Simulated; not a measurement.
## Run record: elastic constants by finite strains of LaMg (Pm-3m)

Level of theory: LDA, all-electron PAW, datasets made for the crystal, scalar-relativistic.

The cell comes from a PAW relaxation under the same functional.

Launched as:

```sh
dft run input.yaml --threads 1 --pin off --max-ram 2560MiB --backend cpu --events-out ev --progress --plain --runs-dir out
```

Input file:

```yaml
crystal:
  lattice:
    - [3.85759735953, 0.0, 0.0]
    - [0.0, 3.85759735953, 0.0]
    - [0.0, 0.0, 3.85759735953]
  atoms:
    - { symbol: La, position: [0.5, 0.5, 0.5] }
    - { symbol: Mg, position: [0.0, 0.0, 0.0] }
kpoints:
  mp_grid: { grid: [10, 10, 10] }
scf:
  occupations: { method: fermi_dirac, width: 0.05 }
hamiltonian:
  xc: lda
  pseudopotentials: { kind: all_electron, datasets: crystal }
elastic:
  mode: relaxed_ion
  stencil: two_point
  amplitude: 0.005
```

Output:

```
Warning: RAYON_NUM_THREADS=1 ignored (pool sized by the plan → 1); use --threads N
hamiltonian.pseudopotentials.datasets: crystal makes datasets for this crystal and solves the spheres of its atoms anew in each pass: cutoff 240.0 eV, the density's 960.0 eV; recipe 4378de8c190a.33, for an error of 0.50 meV an ...
band count auto-derived: 19 (N_el = 13.0; filled up to band 7; 11 by the electrons, moments and atoms)
Engine: dft, aarch64-unknown-linux-gnu
Pseudopotentials: kind: all_electron
Pseudopotential: La, paw, valence charge 11, recommended cutoff 240 eV (normal), crystal/all_electron/lda/scalar/gaussian/La, Koelling and Harmon's equation, gaussian nucleus
Pseudopotential: Mg, paw, valence charge 2, recommended cutoff 240 eV (normal), crystal/all_electron/lda/scalar/gaussian/Mg, Koelling and Harmon's equation, gaussian nucleus
Functional definition: SPW92
  exchange = slater_x
  correlation = pw_c
Crystal: 2 atoms, lattice volume = 57.405 Å³
Basis set: ecut = 240 eV, 461 PW (Γ)
Bands: 19, of which v1, the nominal top of the filled ones, is band 7 counted from 1 (6 counted from 0)
Symmetry: 48 space group operations
Space group: Pm-3m (ITA 221), of the structure as read, at distance tolerance 3.9e-5 Å
k-points: 56 of 1000
Non-local potential: La, projectors of the file, l = 0: 2, l = 1: 2, l = 2: 1, l = 3: 2
Non-local potential: Mg, projectors of the file, l = 0: 1, l = 1: 1
PAW form: soft (Blöchl's): semilocal exchange-correlation on the pseudo side does not see the compensation charge
PAW one-centre angular grid: La, 590 points (default); XC on its mesh's 1849 points in the sphere
PAW one-centre angular grid: Mg, 110 points (default); XC on its mesh's 2015 points in the sphere
Initial density: superposition of atomic densities (neutral atoms: chi_scale 0, normalization atom)
Initial wavefunctions: pseudopotential atomic-orbital guess
Functional: x = slater, c = lda
[... 106 lines left out ...]
  E_closure    = 1331.495517  (closes the sum)
  Σ components = -236363.852569   (vs F -236363.852569, Δ=0.00e0)
  The terms above E_closure are by the made datasets' own strengths, without shells solved beside the bands.
--- Forces (eV/Å), atoms counted from 1 ---
  atom   1  La     0.00000000    -0.00000000    -0.00000000
  atom   2  Mg     0.00000000     0.00000000    -0.00000000
  max |Σ_I F_I| component: 3.11e-30 eV/Å
--- Stress (GPa, compression-positive) ---
        0.026464       0.000000       0.000000
        0.000000       0.026464       0.000000
        0.000000       0.000000       0.026464
  P = ⅓ Tr σ = 0.0265 GPa (0.265 kbar)
--- Elastic constants: 2 strain directions × 2 members + reference (group order 48) ---
  dense FFT box of the reference and of every strained cell: 20×20×20
  strains applied: 11, 23; error gains: componentwise 1.00 (the most a stress slope's error grows in a printed constant), spectral 1.73 (1 for all six strains in a standard setting)
  C = ∂σ_k/∂η_j (tension-positive GPa; Voigt order 11 22 33 23 13 12):
        52.476     33.111     33.111     -0.000     -0.000     -0.000
        33.111     52.476     33.111     -0.000     -0.000     -0.000
        33.111     33.111     52.476     -0.000     -0.000     -0.000
         0.000     -0.000     -0.000     42.286      0.000      0.000
         0.000      0.000     -0.000     -0.000     42.286      0.000
         0.000     -0.000      0.000      0.000      0.000     42.286
  reference stress σ⁰ (GPa):     -0.026     -0.026     -0.026     -0.000     -0.000     -0.000
  C* (energy form; C + prestress term) asymmetry max|C*_kj − C*_jk| = 5.790e-17 GPa — a small one proves nothing (zero by symmetry where the batch's group is 432, −43m or m−3m); a large one is finite-difference/SCF noise where ...
  moduli (Voigt/Reuss/Hill, GPa): K = 39.57/39.57/39.57   G = 29.24/18.02/23.63   E = 59.12   ν = 0.251
  mechanically stable: yes (min eigenvalue of sym C = 19.37 GPa)
  where every solve meets its electron count the energy-path curvature estimates C_jj along a normal strain and C_jj − ¼(σ⁰_aa + σ⁰_bb) along a shear (ab), closely only under elastic.basis: deformed
  strain η (Voigt 11):  stress-route row diagonal C_11 = 52.48 GPa, energy-path curvature d²(F+E_count)/dδ²/Ω₀ = 52.48 GPa
         δ    σ_11 (GPa)             F (eV)   n_scf  n_hpsi   n_pw
    -5.000e-3      -0.2916     -236363.8522848       8   54353    500   relax 0 steps, max|allowed force component| 9.47e-30 eV/Å
     5.000e-3       0.2332     -236363.8523823       7   45823    500   relax 0 steps, max|allowed force component| 3.06e-30 eV/Å
  strain η (Voigt 23):  stress-route row diagonal C_44 = 42.29 GPa, energy-path curvature d²(F+E_count)/dδ²/Ω₀ = 42.30 GPa
         δ    σ_23 (GPa)             F (eV)   n_scf  n_hpsi   n_pw
    -5.000e-3      -0.2114     -236363.8523792       9   94071    500   relax 0 steps, max|allowed force component| 6.31e-30 eV/Å
     5.000e-3       0.2114     -236363.8523792       7   76994    500   relax 0 steps, max|allowed force component| 6.11e-30 eV/Å
```

The calculation finished and met its thresholds.

Elastic constants:

Elastic constants of a crystal by Kohn-Sham DFT: slopes of the stress over finite engineering strains of the given cell, Voigt indices, Cartesian axes as in the input.

```json
{
  "Pressure at rest": "0.026 GPa",
  "Least elastic eigenvalue": "19.37 GPa",
  "Elastically stable": "yes"
}
```

```csv
index,elastic (GPa)
11,52.48
12,33.11
44,42.29
```

**Elastic moduli**

Hill averages of a grain aggregate, Debye temperature from the mean sound speed over directions.

```
Bulk modulus                     : 39.57 GPa
Shear modulus                    : 23.63 GPa
Young modulus                    : 59.12 GPa
Poisson ratio                    : 0.2509
Bulk over shear modulus          : 1.674
Elastic anisotropy index         : 3.115
Least young modulus              : 26.86 GPa
Largest young modulus            : 93.54 GPa
Longitudinal sound speed         : 3880 m/s
Transverse sound speed           : 2237 m/s
Elastic debye temperature        : 231.2 K
Linear compressibility (x, y, z) : 8.425, 8.425, 8.425 1/TPa
Zener ratio                      : 4.367
Cauchy pressure                  : -9.18 GPa
```

Strained cells:

Stress of each strained cell less that at rest, tension positive.

```
strain component  strain  stress xx (GPa)  stress yy (GPa)  stress zz (GPa)  stress yz (GPa)  stress xz (GPa)  stress xy (GPa)  relaxation steps
              xx  -0.005          -0.2651          -0.1675          -0.1675                0                0                0                 0
              xx   0.005           0.2597           0.1636           0.1636                0                0                0                 0
              yz  -0.005           -0.001          -0.0008          -0.0008          -0.2114                0                0                 0
              yz   0.005           -0.001          -0.0008          -0.0008           0.2114                0                0                 0
```

Caveats: responses of metals move with mesh and smearing.

It took 61 s on 1 thread of Arm Neoverse V2, on a shared host, peak memory 0.62 GiB.
